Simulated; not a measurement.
The system is LaS.

```
La S
1.0
     0.00000    2.92700    2.92700
     2.92700    0.00000    2.92700
     2.92700    2.92700    0.00000
La S
1 1
Cartesian
  0.0000 0.0000 0.0000
  2.9270 2.9270 2.9270
```

| Quantity | Value |
| --- | --- |
| Program | unnamed code |
| Task | relaxation of cell and atoms |
| Functional | PBEsol |
| Potentials or basis | built-in PAW |
| Cutoff | 420 eV (not typed: the program's choice for these potentials) |
| k mesh | 8 × 8 × 8 |
| Occupations | fermi-dirac, width 0.05 eV |
| Spin | no spin polarisation |

At the start: volume 25.08 Å³/atom.

Problem. Where does the relaxation end?

Solution. It ends after 4 steps and the volume is 24.47 Å³/atom (-2.4 %); space group Fm-3m (No. 225, to 0.05 Å).

The path:
| step | energy change (eV) | largest force (eV/Å) | volume (Å³) |
| --- | --- | --- | --- |
| 1 | 0.0000 | 0.0000 | 50.15 |
| 2 | -0.0080 | 0.0000 | 49.01 |
| 3 | -0.0080 | 0.0000 | 48.95 |
| 4 | -0.0080 | 0.0000 | 48.95 |

Final structure:
```yaml
crystal:
  lattice:
    - [0.00000, 2.90331, 2.90331]
    - [2.90331, 0.00000, 2.90331]
    - [2.90331, 2.90331, 0.00000]
  atoms:
    - { symbol: La, position: [0.00000, 0.00000, 0.00000] }
    - { symbol: S, position: [0.50000, 0.50000, 0.50000] }
```

Caveat: the plane-wave basis is chosen anew once the cell has moved, so the energies of steps on either side of that aren't comparable; the PAW data sets come from PBE, with cores solved anew for the run's functional, which leaves a small shift of forces and pressure.

Run time: the PBEsol cell relaxation behind this (2 atoms in its input) needed 3.8 s on 2 threads of Arm Neoverse V1, with a peak memory of 0.34 GiB. The command was `dft run input.yaml --threads 2 --pin off --max-ram 5632MiB --backend cpu --events-out ev --progress --plain --runs-dir out`. The host was shared, and the program was a development build.
